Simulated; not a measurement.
Trial inputs on CaIn

All trials start from this input:

```yaml
crystal:
  lattice:
    - [3.84336532, 0.0, 0.0]
    - [0.0, 3.84336532, 0.0]
    - [0.0, 0.0, 3.84336532]
  atoms:
    - { symbol: Ca, position: [0.0, 0.0, 0.0] }
    - { symbol: In, position: [0.5, 0.5, 0.5] }
basis:
  ecutwfc: 420
kpoints:
  mp_grid: { grid: [4, 4, 4] }
hamiltonian:
  xc: pbe
scf:
  occupations: { method: gaussian, width: 0.1 }
output:
  forces: true
  stress: true
  eigenvalues: true
```

Command:

```bash
dft run input.yaml --threads 1 --pin off --max-ram 1331MiB --backend cpu --events-out ev --progress --plain --runs-dir out
```

The run converges in 6 SCF iterations on 10 irreducible k-points: pressure 0.88 GPa, no gap.

The inputs are trials, many of them unsound on purpose. Their numbers show the effect of the settings and aren't properties of the material. Each trial's input is given as a difference from the reference's; energies are extrapolated to zero smearing where there is one, and pressure is positive in compression.

**Question.** Trial 1 (volume scaled):

```diff
 crystal:
   lattice:
-    - [3.84336532, 0.0, 0.0]
-    - [0.0, 3.84336532, 0.0]
-    - [0.0, 0.0, 3.84336532]
+    - [4.1290698406, 0.0, 0.0]
+    - [0.0, 4.1290698406, 0.0]
+    - [0.0, 0.0, 4.1290698406]
 kpoints:
-  mp_grid: { grid: [4, 4, 4] }
+  mp_grid: { grid: [2, 4, 3] }
 scf:
+  n_extra_bands: 1
```

What happens?

**Answer.** The run converges in 6 SCF iterations on 12 irreducible k-points: energy 157 meV per atom below the reference, pressure -4.89 GPa, no gap. It warns that the mesh lowers the symmetry.

Timing: of two timed runs behind this (PBE single point; inputs of 2 atoms), the shorter took 1.9 s of wall time and the longer 2.1 s, on one thread (processor not recorded). The program was a development build.
